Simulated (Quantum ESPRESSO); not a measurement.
Crystal: BN.

```
N B
1.0
     0.00000    1.81300    1.81300
     1.81300    0.00000    1.81300
     1.81300    1.81300    0.00000
N B
1 1
Direct
  0.25000 0.25000 0.25000
  0.00000 0.00000 0.00000
```

The cell is a database's computed one.

Program: Quantum ESPRESSO 7.5. Alike in all runs: no spin polarisation; cell as given.

**Question.** Order these runs on this cell by their band gap on the k mesh, lowest first.
A. level revTPSS; potentials or basis SG15 PBE 1.2; k mesh 10 × 10 × 10; cutoff (eV) 1197; smearing fermi-dirac 0.05 eV; SCF threshold 1e-08 Ry; symmetry off
B. level PBEsol; potentials or basis GBRV 1.5 PBEsol; k mesh 8 × 8 × 8; cutoff (eV) 612; smearing fermi-dirac 0.05 eV; SCF threshold 4e-10 Ry; k mesh for the Wannier functions 8 × 8 × 8
C. level r2SCAN; potentials or basis SG15 PBE 1.2; k mesh 10 × 10 × 10; cutoff (eV) 1197; smearing fermi-dirac 0.05 eV; SCF threshold 1e-08 Ry; symmetry off
D. level rev-vdW-DF2; potentials or basis SG15 PBE 1.2; k mesh 13 × 13 × 13; cutoff (eV) 1197; smearing fermi-dirac 0.05 eV; SCF threshold 4e-10 Ry
E. level PBE0; potentials or basis SG15 PBE 1.2; k mesh 8 × 8 × 8; cutoff (eV) 1197; smearing fixed; SCF threshold 1e-07 Ry; q mesh for exact exchange 8 × 8 × 8; cutoff for exact exchange 2394.6 eV

**Answer.** B (4.27 eV), A (4.44 eV), D (4.64 eV), C (4.97 eV), E (6.58 eV).

Caveats: the Wannier minimisation didn't converge (some runs).

A k mesh can miss the band edges.

Not every run made on this cell is shown here.

Cost: 5 timed runs behind this (inputs of 2 atoms) needed 58 s to 9.1 min of wall time each (median 3 min), on 1 to 2 threads or MPI ranks of Arm Neoverse V2. For example: rev-vdW-DF2 band structure, 2 min on one thread; revTPSS band structure, 3 min on one thread; r2SCAN band structure, 3.3 min on one thread; PBE0 single point, 9.1 min on 2 MPI ranks. Each time covers all that its run computed. The hosts were shared with other jobs, which can slow a run.
